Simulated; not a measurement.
## Deforming ZrO2

```yaml
crystal:
  lattice:
    - [3.59610, 0.00000, 0.00000]
    - [0.00000, 3.59610, 0.00000]
    - [0.00000, 0.00000, 5.17700]
  atoms:
    - { symbol: Zr, position: [0.00000, 0.00000, 0.00000] }
    - { symbol: Zr, position: [0.50000, 0.50000, 0.50000] }
    - { symbol: O, position: [0.00000, 0.50000, 0.20300] }
    - { symbol: O, position: [0.00000, 0.50000, 0.70300] }
    - { symbol: O, position: [0.50000, 0.00000, 0.29700] }
    - { symbol: O, position: [0.50000, 0.00000, 0.79700] }
```

Atoms are numbered in the order listed.

The cell is COD entry 2300612, as deposited and not checked against the literature; nothing was relaxed.

Theory: DFT, PBEsol, PAW with the program's default frozen-core files, scalar-relativistic.

Settings: a Γ-centred 6×6×4 k mesh, Fermi–Dirac smearing of 0.01 eV, cutoff 420 eV, no spin polarisation; the PAW files were made with PBE, and the program remakes their frozen cores for this functional.

The unchanged cell is at -1.99 GPa.

Semilocal functionals give too small gaps.

x, y and z are the Cartesian axes of the cell as listed; fractional coordinates follow a strain, and an engineering shear is twice the off-diagonal strain component.

Vzz stands for the principal value of largest size of the field-gradient tensor, whatever its axis.

Spin–orbit coupling is left out, which moves gradients at and beside heavy atoms by some per cent and at worst by a factor of two.

**Question.** One change gave: energy change +1.2 meV/atom; stress change (xx, yy, zz, yz, xz, xy) 0.06, 0.06, 0.06, 0.88, 0.88, 1.72 GPa, compression positive; change of the force on Zr1 (0.098, -0.098, 0.000) eV/Å; Vzz in 10²¹ V/m²: Zr1 4.78 → 4.95 (η = 0.16), O3 0.99 → 1.01 (η = 0.35); gap on the k mesh 3.96 → 3.95 eV. Which change was it?
A. equal xy, yz and zx engineering shear strains of -3 %
B. equal xy, yz and zx engineering shear strains of -1 %
C. equal xy, yz and zx engineering shear strains of +2 %

**Answer.** B. For equal xy, yz and zx engineering shear strains of -3 %: energy change +11.0 meV/atom; stress change (xx, yy, zz, yz, xz, xy) 0.52, 0.52, 0.55, 2.72, 2.72, 5.22 GPa, compression positive; change of the force on Zr1 (0.295, -0.295, 0.000) eV/Å; Vzz in 10²¹ V/m²: Zr1 4.78 → 6.18 (η = 0.27), O3 0.99 → 1.15 (η = 0.70); gap on the k mesh 3.96 → 3.90 eV. For equal xy, yz and zx engineering shear strains of +2 %: energy change +4.6 meV/atom; stress change (xx, yy, zz, yz, xz, xy) 0.24, 0.24, 0.23, -1.71, -1.71, -3.37 GPa, compression positive; change of the force on Zr1 (-0.194, 0.194, 0.000) eV/Å; Vzz in 10²¹ V/m²: Zr1 4.78 → 5.33 (η = 0.42), O3 0.99 → 1.07 (η = 0.48); gap on the k mesh 3.96 → 3.94 eV.

Cost: 4 timed runs behind this (inputs of 6 atoms) took 2.8 to 22 s of wall time each, on 2 threads of Intel Xeon Platinum 8488C (Sapphire Rapids). Launch command: `dft run input.yaml --threads 2 --pin off --max-ram 8192MiB --backend cpu --events-out ev --progress --plain --runs-dir out`. The hosts were shared with other jobs. The program was a development build.
